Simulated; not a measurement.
**Stiffness of CdAg from strained cells**

```
CELL_PARAMETERS angstrom
3.35272 0.00000 0.00000
0.00000 3.35272 0.00000
0.00000 0.00000 3.35272
ATOMIC_POSITIONS crystal
Cd 0.50000 0.50000 0.50000
Ag 0.00000 0.00000 0.00000
```

Atom numbers follow the list: Cd1, Ag2.

Conventional cell: a = 3.353 Å, b = 3.353 Å, c = 3.353 Å, α = 90.00°, β = 90.00°, γ = 90.00°. Around Cd (atom 1) lie 8 Ag at 2.90 Å. Around Ag (atom 2) lie 8 Cd at 2.90 Å.

The cell is the one relaxed in the Materials Project (mp-2642), not relaxed further here; entries there can be hypothetical.

Method: DFT, r2SCAN, all-electron LAPW, scalar-relativistic.

The runs use a Γ-centred 11×11×11 k mesh, Fermi–Dirac smearing of 0.05 eV, basis error target 1 meV/atom, no spin polarisation.

The unstrained cell is at -0.67 GPa. Large strains and very small stresses are left out. Each strain is applied once, with fractional coordinates held (clamped ions), and σ below is the change of stress, positive in tension. One finite strain gives stress–strain coefficients at this pressure with an error of the order of the strain times third-order constants, a few per cent for each per cent of strain. In a metal the k mesh adds noise of tens of per cent to soft shears.

Question: Estimate the stiffness probed by this change, and the stress that it gives: xy engineering shear strain of +1.5 %.

Answer: σxy = 0.60 GPa and γxy = 2εxy = 0.0150, so C44 (clamped ions) = σxy/γxy = 40 GPa.

Question: Estimate the stiffness probed by this change, and the stress that it gives: xy engineering shear strain of -1.5 %.

Answer: σxy = -0.60 GPa and γxy = 2εxy = -0.0150, so C44 (clamped ions) = σxy/γxy = 40 GPa.

Time and hardware: 3 timed runs behind this (inputs of 2 atoms) needed 32 to 39 s of wall time each, on one thread of Arm Neoverse V1 (where recorded). Launch command: `dft run input.yaml --threads 1 --pin off --max-ram 2048MiB --backend cpu --events-out ev --progress --plain --runs-dir out`. Some hosts were shared, so the times are rough. The program was a development build.
